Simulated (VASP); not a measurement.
Nb2O5:

```xyz
7
Lattice="3.0911 -2.6263 0.0000 3.0911 2.6263 0.0000 -2.8002 0.0000 5.1307" Properties=species:S:1:pos:R:3 pbc="T T T"
Nb    0.3465    0.2069    1.5139
Nb    3.0355    0.2069    3.6169
O     2.5758    1.1251    1.8149
O     4.9876    0.3203    0.1850
O    -1.6056    0.3203    4.9458
O     0.8062    1.1251    3.3158
O     1.6910   -1.1406    2.5654
```

The cell comes from a database or a generator and needn't be the stable form of this composition.

| Property | Result |
| --- | --- |
| Program | VASP 6.6.1 |
| Task | relaxation of cell and atoms |
| Functional | PBE |
| Dispersion | D3(BJ) |
| Potentials or basis | VASP PAW PBE potentials, release 64 (Nb_sv, O) |
| Cutoff | 600 eV |
| k mesh | 7 × 7 × 5 |
| Occupations | fermi-dirac, width 0.05 eV |
| Spin | no spin polarisation |

At the start: pressure -8.9 GPa; volume 11.90 Å³/atom.

Problem. How do energy, volume and symmetry change on relaxing?

Solution. Over 31 steps the energy falls by 15.4 meV/atom and the volume is 11.14 Å³/atom (-6.4 %); space group C2 (No. 5, to 0.05 Å).

Step by step:
| step | energy change (eV) | largest force (eV/Å) | pressure (GPa) | volume (Å³) |
| --- | --- | --- | --- | --- |
| 1 | 0.0000 | 0.6439 | -8.86 | 83.30 |
| 2 | 0.3595 | 2.7278 | 21.56 | 75.62 |
| 3 | -0.0875 | 0.3194 | -0.94 | 80.82 |
| 4 | -0.0875 | 0.3381 | -0.75 | 80.76 |
| 5 | -0.0866 | 0.6539 | 0.30 | 79.94 |
| 6 | -0.0926 | 0.1804 | -0.25 | 80.37 |
| 7 | -0.0955 | 0.0792 | -0.08 | 80.02 |
| 8 | -0.0957 | 0.0956 | -0.01 | 79.91 |
| 9 | -0.0983 | 0.0585 | -0.17 | 79.66 |
| 10 | -0.1024 | 0.1178 | -0.54 | 78.91 |
| 11 | -0.1043 | 0.0980 | 0.10 | 78.54 |
| 12 | -0.1046 | 0.1280 | 0.50 | 78.30 |
| 13 | -0.1062 | 0.0881 | 0.18 | 78.16 |
| 14 | -0.1063 | 0.1031 | 0.07 | 78.10 |
| 15 | -0.1070 | 0.0521 | -0.06 | 78.07 |
| 16 | -0.1072 | 0.0705 | -0.14 | 78.05 |
| 17 | -0.1076 | 0.0381 | 0.02 | 77.96 |
| 18 | -0.1076 | 0.0421 | 0.07 | 77.94 |
| 19 | -0.1078 | 0.0267 | 0.08 | 77.94 |
| 20 | -0.1079 | 0.0319 | 0.10 | 77.95 |
| 21 | -0.1080 | 0.0456 | -0.13 | 78.01 |
| 22 | -0.1080 | 0.0240 | -0.07 | 77.99 |
| 23 | -0.1081 | 0.0145 | 0.00 | 77.98 |
| 24 | -0.1081 | 0.0139 | 0.02 | 77.98 |
| 25 | -0.1081 | 0.0129 | 0.05 | 77.98 |
| 26 | -0.1081 | 0.0127 | 0.03 | 77.98 |
| 27 | -0.1081 | 0.0076 | -0.02 | 78.00 |
| 28 | -0.1081 | 0.0122 | -0.05 | 78.01 |
| 29 | -0.1081 | 0.0059 | -0.02 | 78.00 |
| 30 | -0.1081 | 0.0059 | -0.01 | 77.99 |
| 31 | -0.1081 | 0.0027 | 0.00 | 77.99 |

Final structure:
```cif
data_structure
_symmetry_space_group_name_H-M 'P 1'
_symmetry_Int_Tables_number 1
_cell_length_a 3.9361
_cell_length_b 3.9361
_cell_length_c 5.7446
_cell_angle_alpha 110.529
_cell_angle_beta 110.529
_cell_angle_gamma 80.841
_cell_volume 77.99
loop_
_atom_site_label
_atom_site_type_symbol
_atom_site_fract_x
_atom_site_fract_y
_atom_site_fract_z
_atom_site_occupancy
Nb1 Nb 0.14844 0.23280 0.29228 1
Nb2 Nb 0.76720 0.85156 0.70772 1
O1 O 0.36402 0.78278 0.34864 1
O2 O 0.75668 0.88845 0.04073 1
O3 O 0.11155 0.24332 0.95927 1
O4 O 0.21722 0.63598 0.65136 1
O5 O 0.72290 0.27710 0.50000 1
```

The PBE+D3(BJ) cell relaxation behind this (7 atoms in its input) took 37 min of wall time on one MPI rank of Intel Xeon Platinum 8488C (Sapphire Rapids). Command: `mpirun -np 1 vasp_std > vasp.out`. The host was shared with other jobs.
